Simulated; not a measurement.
Notes on BeSO4

```xyz
6
Lattice="0.0000 4.5426 0.0000 4.5426 0.0000 0.0000 2.2713 2.2713 -3.4905" Properties=species:S:1:pos:R:3 pbc="T T T"
S     0.0000    0.0000    0.0000
Be    2.2713    4.5426   -1.7452
O     1.6899    3.3343   -2.5829
O     1.0630    5.1241   -0.9075
O     2.8528    5.7510   -2.5829
O     3.4797    3.9612   -0.9075
```

The numbers come from plane-wave PAW DFT: PBE, no spin polarisation, 420 eV, 7×7×7 Γ-centred k points, gaussian occupations (width 0.1698 eV). Nothing was relaxed.

Task: Which element gives electrons and which takes them?

Result: Bader charges in e: Be +1.75, S +3.79, O -1.39. In the mean S gives up most and O takes most.

Task: Is it stable against the elements?

Result: -1.77 eV an atom against the elements' usual phases (free molecules for gases, crystals otherwise, with no correction for O₂ or N₂), so it is bound against them; other compounds may still compete. Relaxing would lower it.

Task: Which orbitals make up the band edges?

Result: Within 0.7 eV of the edges, the states project mainly on O p (98 %) below the gap and on Be s (28 %), S s (26 %) and O s (20 %) above it.

Task: Is the cell too large or too small?

Result: The pressure is -1.2 GPa (compression positive), so with the atoms held at these fractions the cell would first shrink; the forces are large, so a full relaxation may end otherwise. The principal stresses -5.3, 0.9, 0.9 GPa differ, so its shape would change too.

Task: What is the band gap?

Result: The gap is 6.57 eV, indirect (the least direct gap found is 6.73 eV). A semilocal functional usually gives too small a gap.

Task: Which atom feels the largest force, and which way?

Result: The largest is on O3 (and as large on other atoms): 2.24 eV/Å, components (0.02, -1.29, -1.83). It makes 26° with the line to a nearest neighbour, S1 at 1.51 Å, pointing towards it.

Origin: a database entry at a rescaled volume. Caveats: forces this large suggest misplaced atoms in the database entry; atoms or cell far from equilibrium; wide smearing.

Timing: the run behind this (6 atoms in its input) needed 77 s of wall time on one thread (processor not recorded). The program was a development build.
